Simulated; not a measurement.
Crystal: TaP.

```
CELL_PARAMETERS angstrom
-1.66250 1.66250 5.70070
1.66250 -1.66250 5.70070
1.66250 1.66250 -5.70070
ATOMIC_POSITIONS crystal
Ta 0.74958 0.74958 0.00000
Ta 0.49958 0.99958 0.50000
P 0.16642 0.16642 0.00000
P 0.91642 0.41642 0.50000
```

The cell is a database's computed one.

| Property | Result |
| --- | --- |
| Program | unnamed code |
| Task | relaxation of cell and atoms |
| Functional | RPBE |
| Potentials or basis | built-in PAW |
| Cutoff | 420 eV (not typed: the program's choice for these potentials) |
| k mesh | 11 × 11 × 11 |
| Occupations | fermi-dirac, width 0.05 eV |
| Spin | no spin polarisation |

At the start: volume 15.76 Å³/atom.

Question: How do energy, volume and symmetry change on relaxing?

Answer: It ends after 5 steps and the volume is 16.11 Å³/atom (+2.2 %); space group I4_1md (No. 109, to 0.05 Å).

The path:
| step | energy change (eV) | largest force (eV/Å) | volume (Å³) |
| --- | --- | --- | --- |
| 1 | 0.0000 | 0.0116 | 63.02 |
| 2 | -0.0111 | 0.0049 | 65.38 |
| 3 | -0.0197 | 0.0072 | 64.46 |
| 4 | -0.0198 | 0.0003 | 64.44 |
| 5 | -0.0203 | 0.0003 | 64.44 |

Final structure:
```xyz
4
Lattice="-1.6755 1.6755 5.7382 1.6755 -1.6755 5.7382 1.6755 1.6755 -5.7382" Properties=species:S:1:pos:R:3 pbc="T T T"
Ta    0.0000    0.0000    8.6021
Ta    1.6755    0.0000    5.7330
P     0.0000    0.0000    1.9103
P     0.0000    1.6755    4.7794
```

Caveat: the plane-wave basis is chosen anew once the cell has moved, so the energies of steps on either side of that aren't comparable; the PAW data sets come from PBE, with cores solved anew for the run's functional, which leaves a small shift of forces and pressure.

Run time: a run of the RPBE cell relaxation behind this (4 atoms in its input) took 84 s (wall time) on one thread of Intel Xeon at 2.3 GHz, with a peak memory of 0.53 GiB. Launch command: `dft run input.yaml --threads 1 --pin off --max-ram 3584MiB --backend cpu --events-out ev --progress --plain --runs-dir out`. The host was shared with other jobs. The program was a development build.
